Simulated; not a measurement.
# CuP2H4O4: field gradients at two levels of theory

Cell: a refined structure from the COD, its atoms then relaxed with PBE in this cell.

Space group P2_1/c (No. 14); a = 7.2079, b = 5.3216, c = 6.2121 Å, β = 98.71°.

```csv
site,Wyckoff,site symmetry,x,y,z
Cu,2a,-1,0.0000,0.0000,0.0000
H3,4e,1,0.4332,0.4768,0.3021
H7,4e,1,0.2977,0.5745,0.9635
P,4e,1,0.2637,0.4512,0.1552
O15,4e,1,0.2381,0.1680,0.1123
O19,4e,1,0.1043,0.6006,0.2344
```

One atom of each set is listed.

First run. Computed with an electronic-structure code: DFT, PBE, plane waves and PAW, scalar-relativistic, 420 eV cutoff, Γ-centred 5×6×6 k-points, Fermi–Dirac smearing 0.05 eV.

| site | V_zz (10²¹ V/m²) | η |
| --- | --- | --- |
| Cu | -10.00 | 0.15 |
| H3 | 1.57 | 0.03 |
| H7 | 1.61 | 0.02 |
| P | -2.49 | 0.58 |
| O15 | 8.99 | 0.68 |
| O19 | 8.28 | 0.69 |

Second run. The same atoms and settings, except that the functional is PBEsol.

Q: What does the second run give?

A: 

```
site   V_zz     η  change of V_zz
  Cu  -9.76  0.15           +0.24
  H3   1.59  0.03           +0.02
  H7   1.63  0.02           +0.02
   P  -2.67  0.58           -0.18
 O15   8.74  0.70           -0.25
 O19   8.03  0.71           -0.25
```

The largest change of V_zz is on O19, from 8.28 to 8.03. In per cent, |V_zz| changes by -2 on Cu, +7 on P, -3 on O (all sites that start above 2).

The run finds no gap above 0.1 eV (a metal, or nearly one), so the gradients can move by 10 % or more with the k-mesh. Semilocal functionals can leave a metal where correlation in the d or f shell opens a gap in the real compound, and that would change the values at and beside Cu. The entry's hydrogen positions were far off; the other atoms hardly move on relaxation.
For the second run: The largest force is 0.4 eV/Å, so the atoms aren't at the calculated equilibrium and relaxing them would move these values.

Cost: of two timed runs behind this (inputs of 22 atoms), the shorter took 77 s of wall time and the longer 7.4 min, on 2 threads of Arm Neoverse V1. Launch command: `dft run input.yaml --threads 2 --pin off --max-ram 5120MiB --backend cpu --events-out ev --progress --plain --runs-dir out`. The hosts were shared with other jobs. The program was a development build.
